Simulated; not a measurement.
Write the native input for the program that does the following.

| Item | Value |
| --- | --- |
| Task | single point |
| Functional | PBE |
| Potentials or basis | built-in PAW |
| Cutoff | 420 eV (not typed: the program's choice for these potentials) |
| k mesh | 9 × 9 × 9 |
| Occupations | fermi-dirac, width 0.05 eV |
| Spin | collinear spin, ferromagnetic start |
| Starting moments | [8.5, 0.0, 0.0, 0.0, 0.0] μB |

The system is EuAl4.

```
CELL_PARAMETERS angstrom
-2.16794 2.16794 5.59596
2.16794 -2.16794 5.59596
2.16794 2.16794 -5.59596
ATOMIC_POSITIONS crystal
Eu 0.00000 0.00000 0.00000
Al 0.38578 0.38578 0.00000
Al 0.61422 0.61422 0.00000
Al 0.25000 0.75000 0.50000
Al 0.75000 0.25000 0.50000
```

The cell is a database's computed one.

One way to write it, as run:

input.yaml

```yaml
crystal:
  lattice:
    - [-2.16793605, 2.16793605, 5.59596076]
    - [2.16793605, -2.16793605, 5.59596076]
    - [2.16793605, 2.16793605, -5.59596076]
  atoms:
    - { symbol: Eu, position: [0.0, 0.0, 0.0], spin: 8.5 }
    - { symbol: Al, position: [0.38578186, 0.38578186, 0.0] }
    - { symbol: Al, position: [0.61421814, 0.61421814, 0.0] }
    - { symbol: Al, position: [0.25, 0.75, 0.5] }
    - { symbol: Al, position: [0.75, 0.25, 0.5] }
hamiltonian:
  xc: pbe
  pseudopotentials: { kind: paw }
magnetization:
  spin_polarized: true
kpoints:
  mp_grid: { grid: [9, 9, 9] }
scf:
  occupations: { method: fermi_dirac, width: 0.05 }
output:
  forces: true
  stress: true
  eigenvalues: true
```

Potentials or basis: built-in PAW.

The run is started by

```sh
$ dft run input.yaml --threads 2 --pin off --max-ram 5120MiB --backend cpu --events-out ev --progress --plain --runs-dir out
```

Results of the run:

| Property | Result |
| --- | --- |
| Pressure | 0.3 GPa |
| Largest force | 0.114 eV/Å |
| Band gap on the k mesh | none (metal or under the smearing width) |
| Net moment | 6.95 μB per cell |
| Absolute moment | 7.15 μB per cell |
| Site moments | Eu +6.77; Al -0.01, -0.02 μB |

Caveat: spin-orbit coupling is left out, which moves the levels of the heavy elements; without U or exact exchange the f levels are misplaced, which can close gaps and shift moments and volumes.

Run time: 25 s on 2 threads of Intel(R) Xeon(R) Processor @ 2.70GHz (shared host), peak memory 0.63 GiB.
